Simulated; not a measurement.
**TbSb: single point with PBEsol**

The system is TbSb.

```
CELL_PARAMETERS angstrom
0.00000 3.08500 3.08500
3.08500 0.00000 3.08500
3.08500 3.08500 0.00000
ATOMIC_POSITIONS crystal
Tb 0.48705 0.51351 0.50782
Sb 0.99497 0.99420 0.00478
```

The cell isn't the ideal one: atoms moved at random, drawn with an rms of 0.05 Å.

```yaml
Program: an electronic-structure code
Task: single point
Functional: PBEsol
Potentials_or_basis: built-in PAW
Cutoff: "420 eV (not typed: the program's choice for these potentials)"
k_mesh: 8 × 8 × 8
Occupations: fermi-dirac, width 0.05 eV
Spin: collinear spin, ferromagnetic start
Starting_moments: "[6.0, 0.0] μB"
```

| Item | Value |
| --- | --- |
| Pressure | -0.5 GPa |
| Band gap on the k mesh | none (metal or under the smearing width) |
| Net moment | 5.93 μB per cell |
| Absolute moment | 5.97 μB per cell |
| Site moments | Tb +5.87; Sb -0.02 μB |

Stress tensor (GPa, compression positive):
```
-0.35  0.03 -0.08
 0.03 -0.69  0.02
-0.08  0.02 -0.61
```

Levels at points of the mesh, in eV from the Fermi level:
Spin up:
```csv
k point,band 18,band 19,band 20,band 21,band 22,band 23
"(0.00, 0.00, 0.00)",0.89,0.91,0.98,1.23,1.37,1.42
"(0.00, 0.00, -0.50)",-3.48,-1.76,-1.75,3.24,3.24,3.45
"(0.00, -0.50, 0.00)",-3.48,-1.76,-1.76,3.24,3.25,3.46
"(0.00, -0.50, -0.50)",-2.61,-0.51,-0.39,-0.29,2.80,2.96
"(-0.50, 0.00, 0.00)",-3.48,-1.76,-1.75,3.24,3.25,3.46
"(-0.50, 0.00, -0.50)",-2.61,-0.63,-0.40,-0.17,2.80,2.97
"(-0.50, -0.50, 0.00)",-2.61,-0.61,-0.40,-0.19,2.80,2.96
"(-0.50, -0.50, -0.50)",-3.48,-1.76,-1.76,3.24,3.25,3.46
```
Spin down:
```csv
k point,band 12,band 13,band 14,band 15,band 16,band 17
"(0.00, 0.00, 0.00)",-0.39,-0.39,-0.15,0.52,0.52,0.52
"(0.00, 0.00, -0.50)",-1.54,-1.54,-0.10,0.11,0.13,0.14
"(0.00, -0.50, 0.00)",-1.55,-1.55,-0.10,0.11,0.14,0.14
"(0.00, -0.50, -0.50)",-0.74,-0.72,-0.10,-0.06,0.11,0.24
"(-0.50, 0.00, 0.00)",-1.55,-1.54,-0.10,0.11,0.13,0.14
"(-0.50, 0.00, -0.50)",-0.78,-0.72,-0.07,-0.06,0.11,0.25
"(-0.50, -0.50, 0.00)",-0.77,-0.72,-0.08,-0.06,0.11,0.25
"(-0.50, -0.50, -0.50)",-1.55,-1.54,-0.10,0.11,0.14,0.14
```

Run time: 68 s on 2 threads of Arm Neoverse V2, with other jobs on the host, peak memory 0.79 GiB.

Caveat: the magnetic or orbital state may not be the lowest; spin-orbit coupling is left out, which moves the levels of the heavy elements; without U or exact exchange the f levels are misplaced, which can close gaps and shift moments and volumes; the PAW data sets come from PBE, with cores solved anew for the run's functional, which leaves a small shift of forces and pressure. The state reached can hang on the start; a lower one may exist.
